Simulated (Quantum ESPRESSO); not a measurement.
The system is CuCl2.

```
CELL_PARAMETERS angstrom
4.52065 0.00000 0.00000
0.00000 4.52065 0.00000
0.00000 0.00000 4.31771
ATOMIC_POSITIONS crystal
Cu 0.00000 0.00000 0.00000
Cl 0.00000 0.50000 0.00000
Cl 0.50000 0.00000 0.00000
```

Measurements of this composition are mostly on another form, of space group No. 12.

```yaml
Program: Quantum ESPRESSO 7.5
Task: single point
Functional: PBEsol
Potentials_or_basis: GBRV 1.5 PBEsol
Cutoff: 762 eV
Density_cutoff: 6095 eV
k_mesh: 6 × 6 × 6
Occupations: fermi-dirac, width 0.05 eV
Spin: no spin polarisation
```

On this cell: pressure -1.7 GPa; largest force under 0.003 eV/Å; band gap on the k mesh none (metal or under the smearing width).

The same run follows on a disturbed copy (atoms moved at random, drawn with an rms of 0.05 Å):

```
Cu Cl
1.0
     4.52065    0.00000    0.00000
     0.00000    4.52065    0.00000
     0.00000    0.00000    4.31771
Cu Cl
1 2
Direct
  0.99117 0.00023 0.01058
  0.00868 0.50005 0.00002
  0.50741 0.00761 0.00082
```

Problem. What changes?

Solution. The energy (extrapolated to zero smearing) moves by +5.3 meV/atom; pressure -1.5 GPa; largest force 0.538 eV/Å; band gap on the k mesh none (metal or under the smearing width).

Forces on the atoms (eV/Å):
```
Cu   0.462 -0.042  0.020
Cl   0.075  0.058 -0.010
Cl  -0.537 -0.015 -0.010
```

Stress tensor (GPa, compression positive):
```
-1.91 -0.02  0.04
-0.02 -2.55  0.00
 0.04  0.00 -0.04
```

Caveats: an odd number of electrons without spin polarisation forces a metal; a magnetic or distorted state may lie lower; the run has no spin polarisation; semilocal functionals often make such compounds metallic where correlation or magnetic order opens a gap, which also shifts bond lengths; this functional lacks dispersion, which binds the layers, so the pressure and a relaxed spacing across them are unreliable (some runs).

Cost: of two timed runs behind this (PBEsol single point; inputs of 3 atoms), the shorter needed 59 s of wall time and the longer 2.1 min, on 2 MPI ranks of Intel Xeon Platinum 8375C (Ice Lake). Launch command of the longer: `OMP_NUM_THREADS=1 mpirun -n 2 pw.x -nk 2 -in pw.in > pw.out`. The hosts were shared with other jobs, which can slow a run.
